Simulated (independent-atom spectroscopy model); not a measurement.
Core-loss edges of Rb₃H₅Pt

Material: Rb₃H₅Pt, density 4.257 g/cm³ (from a DFT-relaxed cell). Simulated for a thin specimen: atoms × partial cross section (first Born approximation, Dirac-Hartree-Slater continuum), single scattering, no white lines or giant resonances. Listed are K, p, d and f edges from 35 to 3200 eV; where a pair is split by more than 0.35 of the window only the lower edge is given, and overlap of windows is ignored.

Conditions: 200 keV beam, collection semi-angle 50 mrad, window 100 eV.

```csv
edge (eV),assignment,relative intensity,cross section (b)
52,"Pt O2,3",48.5,111000
71,"Pt N6,7",16.9,38500
112,"Rb M4,5",100.0,76000
239,"Rb M2,3",11.6,8790
315,"Pt N4,5",1.8,4150
519,Pt N3,0.51,1160
1804,Rb L3,0.46,350
2122,Pt M5,0.13,295
2645,Pt M3,0.035,78.7
```

Q: How do the shares of the listed intensity compare with the atomic fractions?

A: Rb: 62.3 % of the intensity, 33.3 % of the atoms; Pt: 37.7 % of the intensity, 11.1 % of the atoms. Partial cross sections fall steeply with edge energy. No peak is listed for H (not excited, outside the range or under the cut).
